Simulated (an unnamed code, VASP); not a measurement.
## Si54C53 (V_C1): VASP beside the unnamed code

One calculation is typed for both programs; each brings its own data sets. How far apart do they land? Of the first pair: The structure shown is the start of the unnamed-code relaxation below; VASP solves that cell, so the two are compared at the walk's first step.

Method: plane waves, with VASP 6.6.1 beside it; r2SCAN, in the unnamed code.

### 1. The starting structure

The cell holds 107 atoms: 54 Si and 53 C. Cell: a = 9.375 Å, b = 9.375 Å, c = 15.334 Å, α = 90.0°, β = 90.0°, γ = 120.0°. It derives from SiC (SiC (P6_3mc)). Nearest the centre at fractional (0.556, 0.444, 0.542): Si27 at 1.88 Å, Si53 at 1.93 Å, Si29 at 1.94 Å, Si47 at 1.95 Å, C98 at 3.08 Å, C77 at 3.08 Å, C100 at 3.10 Å, C88 at 3.10 Å. The cell carries charge +1.

### 2. The unnamed code: relaxation, r2SCAN

The unnamed code runs on its PAW soft_1 files.

The two programs are compared at the cell with which this relaxation starts, whose forces are those of its first step.

Contents of input.yaml:

```yaml
crystal:
  lattice:
    - [3.12484495, 0.0, 0.0]
    - [-1.56242248, 2.70619511, 0.0]
    - [0.0, 0.0, 15.33448237]
  atoms:
    - { symbol: Si, position: [0.33333333, 0.66666667, 0.8329854] }
    - { symbol: Si, position: [0.66666667, 0.33333333, 0.3329854] }
    - { symbol: Si, position: [0.66666667, 0.33333333, 0.66650102] }
    - { symbol: Si, position: [0.33333333, 0.66666667, 0.16650102] }
    - { symbol: Si, position: [0.0, 0.0, 0.49972248] }
    - { symbol: Si, position: [0.0, 0.0, 0.99972248] }
    - { symbol: C, position: [0.0, 0.0, 0.87436694] }
    - { symbol: C, position: [0.0, 0.0, 0.37436694] }
    - { symbol: C, position: [0.33333333, 0.66666667, 0.70799668] }
    - { symbol: C, position: [0.66666667, 0.33333333, 0.20799668] }
    - { symbol: C, position: [0.66666667, 0.33333333, 0.54152848] }
    - { symbol: C, position: [0.33333333, 0.66666667, 0.04152848] }
  supercell: [3, 3, 1]
  defects: [{ vacancy: 58 }]
total_charge: 1
basis:
  ecutwfc: 500
  xc_grid: 2
hamiltonian:
  xc: r2scan
  pseudopotentials: { kind: paw, paw: { folder: soft_1 } }
kpoints:
  mp_grid: { grid: [1, 1, 1], shift: [0.25, 0.25, 0.25] }
magnetization:
  spin_polarized: true
  initial_magnetization: 1
  spin_locking: { lock_magnetization: hard }
scf:
  occupations: { method: fixed }
  max_iter: 80
output:
  forces: true
  charged_corrections:
    epsilon: [7.09, 7.09, 7.35]
    static_epsilon: [10.43, 10.43, 10.95]
relax:
  f_tol: 0.02
  max_steps: 80
  random_displacement: { amplitude: 0.05, seed: 5802 }
checkpoint:
  write: "../qp1_M1.relax.run"
  compress: false
  write_wavefunctions: true
  write_every: 100000
```

Launch:

```bash
dft run input.yaml --threads 4 --pin off --max-ram 15073MiB --backend cpu --events-out ev --progress --plain --runs-dir out
```

Numbers of over 12 decimals in the logs are rounded to 6 here.

What it wrote:

```text
Warning: This run holds its total moment fixed (magnetization.spin_locking.lock_magnetization: hard) and mixes its density by anderson or broyden (scf.mixing.algorithm, typed or taken by auto). Slabs with a fixed moment have converged under broyden above another state at the same moment, at the default mixing steps and at smaller ones, and under scf.lower_state_search: standard, light or off a state that such a mixer [...]
Engine: dft, aarch64-unknown-linux-gnu
Pseudopotentials: kind: paw
Pseudopotential: Si, paw, valence charge 4, recommended cutoff 500 eV (meta_gga), soft_1/Si.paw
Pseudopotential: C, paw, valence charge 4, recommended cutoff 500 eV (meta_gga), soft_1/C.paw
Functional definition: r2SCAN
  parameter k0 = 0.174
  parameter k1 = 0.065
  parameter a1 = 4.9479
  exchange = r2scan_x(k0 = k0, k1 = k1, a1 = a1)
  correlation = r2scan_c
Crystal: 107 atoms, lattice volume = 1167.076 Å³
Basis set: ecut = 500 eV, 29623 PW (Γ), exchange–correlation on 144×144×240 points (8 copies of the dense FFT grid, shifted against one another)
Bands: 321, of which v1, the nominal top of the filled ones, is band 214 counted from 1 (213 counted from 0)
Symmetry: 1 space group operations
k-points: 1
Non-local potential: Si, projectors of the file, l = 0: 2, l = 1: 2, l = 2: 1
Non-local potential: C, projectors of the file, l = 0: 2, l = 1: 2, l = 2: 1
PAW form: soft (Blöchl's): semilocal exchange-correlation on the pseudo side does not see the compensation charge
PAW frozen core: Si, regenerated for the run's functional (the file was generated under x = pbe(κ = 0.804, μ = 0.219515), c = pbe(β = 0.066725))
PAW frozen core: C, regenerated for the run's functional (the file was generated under x = pbe(κ = 0.804, μ = 0.219515), c = pbe(β = 0.066725))
PAW one-centre angular grid: Si, 302 points (default); XC on 160 Gauss nodes
PAW one-centre angular grid: C, 302 points (default); XC on 219 of its mesh's 2255 points in the sphere
Initial density: superposition of atomic densities (chi_scale 0.1, normalization cell)
Starting moments: Σ|m| = 1 μB on 107 of 107 sites
Initial wavefunctions: pseudopotential atomic-orbital guess
Functional: x = r2scan, c = r2scan; τ floored in thin density (d = 2e-4 eV/Å³)
SCF iter   1: F=—  HF=-47955.315766 eV  |F-HF|=—  |Δ(HF+E_count)|=         —  Δρ=6.85e-2 (↑6.80e-2 ↓6.85e-2)  dr2=2.83e2  dr2_τ=6.78e0  dr2_m=3.55e-2  M=1.000 μB ∫|m|=1.005 μB  β_m=1.20  ethr=3.10e-3  ⟨swp⟩=5.0  Hψ=2194  notcnv=0  defer=208
preconditioner: auto → Resta (q_TF=auto, 2.307 Å⁻¹)  ε∞=3.9  [insulator: Δε(μ)=0.185 eV  Ē_g=13.256 eV  n_scr=244 (ndim 8)  ℏωp=22.5 eV  f_vac=0.000  ε∞_Penn≈3.9]
spin=Collinear: Resta preconditioning applied to the charge; magnetization (m = ρ↑ − ρ↓) channel mixes plain (no charge-response kernel on spin).
SCF iter   2: F=—  HF=-47899.500398 eV  |F-HF|=—  |Δ(HF+E_count)|=    5.58e1  Δρ=3.91e-2 (↑3.91e-2 ↓3.91e-2)  dr2=8.90e1  dr2_τ=3.78e-1  dr2_m=3.42e-3  M=1.000 μB ∫|m|=1.107 μB  β_m=1.20  ethr=3.10e-3  ⟨swp⟩=3.0  Hψ=1103  notcnv=0  defer=210  κ⁻¹=1.0e0(r=1)
SCF iter   3: F=—  HF=-47883.602794 eV  |F-HF|=—  |Δ(HF+E_count)|=    1.59e1  Δρ=1.52e-2 (↑1.52e-2 ↓1.52e-2)  dr2=7.45e0  dr2_τ=3.29e-2  dr2_m=6.09e-4  M=1.000 μB ∫|m|=1.215 μB  β_m=1.20  ethr=3.10e-3  ⟨swp⟩=3.0  Hψ=1093  notcnv=0  defer=210  κ⁻¹=5.7e-2(r=2)
SCF iter   4: F=—  HF=-47884.330695 eV  |F-HF|=—  |Δ(HF+E_count)|=   7.28e-1  Δρ=1.02e-2 (↑1.02e-2 ↓1.02e-2)  dr2=2.82e0  dr2_τ=1.42e-2  dr2_m=1.37e-4  M=1.000 μB ∫|m|=1.253 μB  β_m=1.20  ethr=1.74e-3  ⟨swp⟩=2.5  Hψ=748  notcnv=0  defer=211  κ⁻¹=3.5e-3(r=3)
SCF iter   5: F=—  HF=-47884.798599 eV  |F-HF|=—  |Δ(HF+E_count)|=   4.68e-1  Δρ=1.10e-3 (↑1.10e-3 ↓1.10e-3)  dr2=4.26e-2  dr2_τ=6.55e-4  dr2_m=3.53e-4  M=1.000 μB ∫|m|=1.246 μB  β_m=1.20  ethr=6.60e-4  ⟨swp⟩=3.0  Hψ=873  notcnv=0  defer=211  κ⁻¹=5.6e-5(r=4)
SCF iter   6: F=—  HF=-47884.802936 eV  |F-HF|=—  |Δ(HF+E_count)|=   4.34e-3  Δρ=6.79e-4 (↑6.79e-4 ↓6.78e-4)  dr2=1.60e-2  dr2_τ=9.39e-5  dr2_m=5.81e-5  M=1.000 μB ∫|m|=1.198 μB  β_m=1.20  ethr=9.98e-6  ⟨swp⟩=3.0  Hψ=771  notcnv=0  defer=211  κ⁻¹=4.5e-5(r=5)
SCF iter   7: F=—  HF=-47884.806979 eV  |F-HF|=—  |Δ(HF+E_count)|=   4.04e-3  Δρ=2.89e-4 (↑2.84e-4 ↓2.89e-4)  dr2=2.72e-3  dr2_τ=1.32e-5  dr2_m=2.67e-5  M=1.000 μB ∫|m|=1.199 μB  β_m=1.20  ethr=3.74e-6  ⟨swp⟩=3.0  Hψ=771  notcnv=0  defer=211  κ⁻¹=5.4e-6(r=6)
[...]
- { symbol: Si, position: [0.221765, 0.110986, 0.332496] }
    - { symbol: Si, position: [0.219729, 0.109169, 0.666199] }
    - { symbol: Si, position: [0.111106, 0.222444, 0.166170] }
    - { symbol: Si, position: [-0.000375669, 0.000663794, 0.498876] }
    - { symbol: Si, position: [0.000272784, -0.000330583, 0.999591] }
    - { symbol: C, position: [0.000371238, -0.000860306, 0.874189] }
    - { symbol: C, position: [-0.000404538, 0.00117471, 0.374113] }
    - { symbol: C, position: [0.110806, 0.221496, 0.707804] }
    - { symbol: C, position: [0.222161, 0.111773, 0.207976] }
    - { symbol: C, position: [0.218182, 0.106798, 0.541726] }
    - { symbol: C, position: [0.111221, 0.222102, 0.041360] }
    - { symbol: Si, position: [0.110904, 0.554596, 0.832862] }
    - { symbol: Si, position: [0.222097, 0.445527, 0.332801] }
    - { symbol: Si, position: [0.220354, 0.443247, 0.666362] }
    - { symbol: Si, position: [0.111300, 0.555832, 0.166257] }
    - { symbol: Si, position: [-0.00106471, 0.332648, 0.498666] }
    - { symbol: Si, position: [0.000165049, 0.332902, 0.999619] }
    - { symbol: C, position: [0.000264776, 0.332487, 0.874197] }
    - { symbol: C, position: [-0.000589403, 0.334289, 0.374205] }
    - { symbol: C, position: [0.110782, 0.555021, 0.707814] }
    - { symbol: C, position: [0.222194, 0.444709, 0.208151] }
    - { symbol: C, position: [0.221802, 0.444963, 0.541815] }
    - { symbol: C, position: [0.111117, 0.555385, 0.041307] }
    - { symbol: Si, position: [0.110978, 0.888128, 0.832915] }
    - { symbol: Si, position: [0.222319, 0.778386, 0.332366] }
    - { symbol: Si, position: [0.222155, 0.777380, 0.666289] }
    - { symbol: Si, position: [0.111296, 0.889125, 0.166069] }
    - { symbol: Si, position: [0.00168705, 0.669239, 0.499063] }
    - { symbol: Si, position: [1.0566504646147834e-5, 0.666215, 0.999619] }
    - { symbol: C, position: [-2.5582424300563122e-5, 0.665692, 0.873827] }
    - { symbol: C, position: [0.000159403, 0.668107, 0.374237] }
    - { symbol: C, position: [0.110878, 0.887761, 0.707984] }
    - { symbol: C, position: [0.222194, 0.778226, 0.207846] }
    - { symbol: C, position: [0.223193, 0.777722, 0.541435] }
    - { symbol: C, position: [0.111305, 0.888787, 0.041250] }
    - { symbol: Si, position: [0.444409, 0.221657, 0.833646] }
    - { symbol: Si, position: [0.554019, 0.110763, 0.332480] }
    - { symbol: Si, position: [0.555829, 0.110464, 0.666625] }
    - { symbol: Si, position: [0.444389, 0.222615, 0.166285] }
    - { symbol: Si, position: [0.331525, -0.000670004, 0.499167] }
    - { symbol: Si, position: [0.333629, -0.000328102, 0.999677] }
    - { symbol: C, position: [0.333617, -0.0010224, 0.873935] }
    - { symbol: C, position: [0.332587, 0.000538962, 0.374360] }
    - { symbol: C, position: [0.443341, 0.220535, 0.706862] }
    - { symbol: C, position: [0.555371, 0.111875, 0.208052] }
    - { symbol: C, position: [0.554339, 0.112896, 0.541756] }
    - { symbol: C, position: [0.444545, 0.222135, 0.041390] }
    - { symbol: Si, position: [0.444659, 0.554675, 0.833529] }
[...]
- { symbol: Si, position: [0.671607, 0.331285, 0.497928] }
    - { symbol: Si, position: [0.666868, 0.332994, 0.999707] }
[...]
- { symbol: C, position: [0.888793, 0.446501, 0.541783] }
    - { symbol: C, position: [0.777712, 0.555350, 0.041389] }
    - { symbol: Si, position: [0.778182, 0.888673, 0.832883] }
    - { symbol: Si, position: [0.890116, 0.779286, 0.332019] }
    - { symbol: Si, position: [0.889484, 0.779001, 0.665932] }
    - { symbol: Si, position: [0.777892, 0.889198, 0.166049] }
    - { symbol: Si, position: [0.677538, 0.678201, 0.498489] }
    - { symbol: Si, position: [0.666922, 0.666394, 0.999715] }
    - { symbol: C, position: [0.666887, 0.665879, 0.873970] }
    - { symbol: C, position: [0.667216, 0.668202, 0.374216] }
    - { symbol: C, position: [0.777960, 0.888553, 0.707719] }
    - { symbol: C, position: [0.888880, 0.778308, 0.207700] }
    - { symbol: C, position: [0.893519, 0.781908, 0.541410] }
    - { symbol: C, position: [0.777905, 0.888732, 0.041271] }
```

Run time: 9.1 min. Hardware: 4 threads of Arm Neoverse V2, shared host; peak memory 5.4 GiB.

In the SCF lines HF is the Harris–Foulkes energy and dr2 the Hartree energy of the density residual, in eV; the loop may stop once dr2 is under the threshold and the program's other checks hold. Hψ counts applications of the Hamiltonian.

### 3. VASP: single point, r2SCAN, start cell, pair 1

The same cell, functional and mesh now go to VASP, with its own data sets.

Lines of VASP's logs that name or quote its potential files are left out.

Contents of INCAR:

```
SYSTEM = Si54C53
PREC = Accurate
ENCUT = 580
EDIFF = 1E-06
NELM = 200
ISMEAR = 0
SIGMA = 0.01
LREAL = Auto
ALGO = Normal
METAGGA = R2SCAN
LASPH = .TRUE.
NELECT = 427
NBANDS = 288
ISPIN = 2
MAGMOM = -0 0 0 0 0.02 -0 -0 0 0 0 0.01 -0 -0 -0 0 0 0 0 0 -0 -0 0 0 0 -0 0 -0 -0 0.08 -0 -0 0 0 0 0 -0 0 0 0 0 0 -0 -0 -0 -0 0 -0 -0 -0 0 0 0 0.08 -0 0 -0 -0 0 0.02 -0 -0 -0 0 0 0.01 0 -0 -0 -0 -0 -0 0 0 -0 0.01 -0 0 0 -0 0.01 0 -0 -0 -0 -0 0 0 0.01 0 -0 -0 0 0 0 0 0 -0 0 -0 0.01 -0 -0 0.01 -0 0 0.01 -0
LORBIT = 11
LWAVE = .FALSE.
LCHARG = .FALSE.
ISIF = 2
ISYM = 0
NUPDOWN = 1
GGA_COMPAT = .FALSE.
LMIXTAU = .TRUE.
```

Contents of POSCAR:

```
Si54C53
1.0
    9.3745348521      0.0000000000      0.0000000000
   -4.6872674261      8.1185853306      0.0000000000
    0.0000000000      0.0000000000     15.3344823687
Si C
54 53
Direct
    0.1069348652      0.2191578862      0.8353063828
    0.2261334097      0.1156973736      0.3310470401
    0.2283087713      0.1149664581      0.6665375299
[... 1 atom line left out ...]
    0.9978335667      0.9968735932      0.4969375436
[... 2 atom lines left out ...]
    0.2171969100      0.4416180719      0.3311102310
    0.2162286135      0.4426542130      0.6663659558
[... 1 atom line left out ...]
    0.9952608621      0.3275972219      0.4994053152
[... 5 atom lines left out ...]
    0.9943376522      0.6655110195      0.4989508492
[... 1 atom line left out ...]
    0.4445126035      0.2169408743      0.8332521237
    0.5598404291      0.1154554595      0.3349020121
    0.5550311238      0.1073818855      0.6640388476
[... 1 atom line left out ...]
    0.3335685473      0.0034077366      0.5022857515
[... 1 atom line left out ...]
    0.4419968610      0.5497473782      0.8319377005
    0.5580482487      0.4505631032      0.3331196892
    0.5566798764      0.4422102933      0.6637890185
[... 1 atom line left out ...]
    0.3293861772      0.3343807929      0.5014117735
[... 2 atom lines left out ...]
    0.5607769265      0.7825821546      0.3318939549
    0.5505916447      0.7784430098      0.6666537386
[... 1 atom line left out ...]
    0.3315444360      0.6700402568      0.5014332284
[... 5 atom lines left out ...]
    0.6662424096      0.9972597443      0.5025847508
[... 1 atom line left out ...]
    0.7737488996      0.5497721362      0.8338644691
    0.8922064384      0.4464540129      0.3302466218
    0.8909895108      0.4504420230      0.6660032438
[... 1 atom line left out ...]
    0.6681287295      0.3291510640      0.5007276291
[... 2 atom lines left out ...]
    0.8877416109      0.7719644180      0.3329414634
    0.8913021623      0.7825922548      0.6685344020
[... 1 atom line left out ...]
    0.6631958262      0.6663187957      0.4971660482
[... 3 atom lines left out ...]
    0.1110662908      0.2242372194      0.7110099799
[... 1 atom line left out ...]
    0.2207872083      0.1141787593      0.5393605602
[... 5 atom lines left out ...]
    0.2260328467      0.4501539186      0.5404546956
[... 2 atom lines left out ...]
    0.9990542839      0.6694916391      0.3768801490
[... 5 atom lines left out ...]
    0.3309664175      0.9989198857      0.3773764814
    0.4450542423      0.2177826466      0.7094508793
[... 1 atom line left out ...]
    0.5542619122      0.1153662814      0.5426155771
[... 2 atom lines left out ...]
    0.3303330469      0.3275054571      0.3733140032
    0.4431705516      0.5591391622      0.7098727390
    0.5563095005      0.4430015641      0.2049578150
[... 2 atom lines left out ...]
    0.3330796107      0.6667830391      0.3711124943
[... 2 atom lines left out ...]
    0.5540799966      0.7742464659      0.5388629887
[... 3 atom lines left out ...]
    0.7808675107      0.2281838429      0.7071810277
[... 4 atom lines left out ...]
    0.6651624047      0.3279998783      0.3758344013
    0.7749834155      0.5525151018      0.7052701708
[... 1 atom line left out ...]
    0.8835883659      0.4395900092      0.5405585791
[... 2 atom lines left out ...]
    0.6728251373      0.6697692737      0.3743915746
    0.7761204107      0.8929138150      0.7090250416
[... 1 atom line left out ...]
    0.8949202201      0.7797404033      0.5416718217
    0.7791853483      0.8847349270      0.0426496953
```

Contents of KPOINTS:

```
Points of the shifted mesh
1
Reciprocal
 0.2500000000  0.2500000000  0.2500000000 1
```

The projector-augmented-wave data sets are Si and C (PBE family, release 64).

Launch:

```bash
export OMP_NUM_THREADS=4
mpirun -np 1 vasp_std
```

What it wrote:

```text
[banner, memory and clock lines left out]
running    1 mpi-ranks, on    1 nodes
[...]
Offloading initialized ...    1 GPUs detected
[...]
|                                                                             |
|               ----> ADVICE to this user running VASP <----                  |
|                                                                             |
|     You enforced a specific xc type in the INCAR file but a different       |
|     [... a line on the potential file left out ...]
|     I HOPE YOU KNOW WHAT YOU ARE DOING!                                     |
|                                                                             |

 LDA part: xc-table for (None), standard interpolation
 POSCAR, INCAR and KPOINTS ok, starting setup
[...]
entering main loop
       N       E                     dE             d eps       ncg     rms          rms(c)
DAV:   1     0.117473476359E+04    0.11747E+04   -0.21221E+05  1152   0.150E+03
DAV:   2    -0.102502773102E+04   -0.21998E+04   -0.20845E+04  1408   0.253E+02
DAV:   3    -0.118812404950E+04   -0.16310E+03   -0.16126E+03  1408   0.636E+01
DAV:   4    -0.119218247304E+04   -0.40584E+01   -0.40399E+01  1408   0.108E+01
DAV:   5    -0.119229774751E+04   -0.11527E+00   -0.11505E+00  1424   0.176E+00BRMIX: very serious problems
 the old and the new charge density differ
 old charge density:   428.00000 new  427.00000
    0.635E+01
DAV:   6    -0.103420511012E+04    0.15809E+03   -0.24154E+02  1344   0.212E+01    0.351E+01
DAV:   7    -0.103649923531E+04   -0.22941E+01   -0.31132E+01  1424   0.797E+00    0.159E+01
DAV:   8    -0.103701509501E+04   -0.51586E+00   -0.14684E+00  1336   0.219E+00    0.351E+00
DAV:   9    -0.103704737794E+04   -0.32283E-01   -0.19381E-01  1360   0.822E-01    0.912E-01
[...]
DAV:  14    -0.103705525095E+04   -0.31102E-04   -0.46483E-05  1360   0.127E-02    0.197E-02
DAV:  15    -0.103705525396E+04   -0.30109E-05   -0.13150E-05  1368   0.653E-03    0.114E-02
DAV:  16    -0.103705525331E+04    0.65537E-06   -0.33199E-06  1008   0.301E-03
   1 F= -.10370553E+04 E0= -.10370553E+04  d E =-.147290E-12  mag=     0.9958
```

From OUTCAR (step 3):

```text
  FREE ENERGIE OF THE ION-ELECTRON SYSTEM (eV)
  ---------------------------------------------------
  free  energy   TOTEN  =     -1037.0552533072 eV

  energy  without entropy=    -1037.0552533072  energy(sigma->0) =    -1037.05525331

 magnetization (x)
# of ion       s       p       d       tot
------------------------------------------
    1       -0.000  -0.000   0.000  -0.000
    2       -0.000   0.000   0.000   0.000
    3        0.001  -0.000   0.000   0.000
    4        0.000   0.000   0.000   0.000
    5        0.010   0.013   0.000   0.023
    6        0.000  -0.000   0.000   0.000
    7       -0.000   0.000   0.000   0.000
    8        0.000   0.001   0.000   0.001
    9        0.001   0.000   0.000   0.001
   10        0.000  -0.000   0.000  -0.000
   11        0.003   0.003   0.000   0.005
   12       -0.000   0.000   0.000   0.000
   13       -0.000  -0.000   0.000  -0.000
[...]
--------------------------------------------------
tot          0.148   0.299   0.000   0.447
```

The run ends at a pressure of -10.71 GPa, with forces up to 2.3 eV/Å.

### 4. Side by side

Known differences besides the potentials themselves: VASP starts from the moments at which the unnamed code ended; VASP keeps PBE cores, the unnamed code makes them for the functional; fixed occupations in the unnamed code, narrow Gaussian smearing in VASP; the cutoff is 500 eV in the unnamed code and 580 eV in VASP (PREC = Accurate, projectors in real space). Total energies have different zeros and are not compared.

Forces on 9 of the 107 atoms, those with the largest forces and the largest differences (eV/Å; atoms numbered as in POSCAR):

| atom | unnamed code x, y, z | VASP x, y, z |
| --- | --- | --- |
| Si2 | -0.198, -1.864, 1.069 | -0.199, -1.857, 1.063 |
| Si20 | -0.706, -1.933, -0.388 | -0.703, -1.927, -0.383 |
| Si31 | 1.203, 1.629, -0.497 | 1.197, 1.624, -0.502 |
| Si47 | 0.519, -0.030, -1.076 | 0.530, -0.041, -1.075 |
| Si48 | 1.701, -0.962, -0.651 | 1.693, -0.960, -0.648 |
| Si53 | 1.799, 1.246, 0.415 | 1.795, 1.259, 0.403 |
| C80 | 0.209, 2.200, 0.728 | 0.211, 2.196, 0.721 |
| C94 | 0.467, -1.580, 1.360 | 0.470, -1.578, 1.361 |
| C98 | -0.044, 0.890, 0.129 | -0.032, 0.895, 0.121 |

The forces differ by 4.2 meV/Å r.m.s., which is 0.5 % of the r.m.s. force of 0.797 eV/Å (both taken over all components). Moments aren't recorded for both runs of this pair, so they may hold unlike magnetic states. The cell carries a charge of +1 e against a uniform background, so its pressure also hangs on how the neutralising background is counted, and in a defect's cell a gap may be the spacing between its levels.

### 5. The unnamed code: relaxation, r2SCAN

This run makes the geometry at which the two programs are then compared.

The structure compared here is the end of the unnamed-code relaxation.

This is the run of step 2 again, met here at its other cell.

[end of part 1 of 2]

[Lines on the potential files, build, host, timing and source positions are cut from VASP's logs without a mark.]

[Logs are printed without paths, hosts, clocks, repeated set-up lines and the standing remarks that a program may print on its own settings, such as how far it seeks lower states.]

[Hosts, paths, dates, database ids (printed as entryN), source tags and the programs' standing remarks are cut or masked in the printed files.]

[VASP runs that did not converge can be left out without a line of their own.]
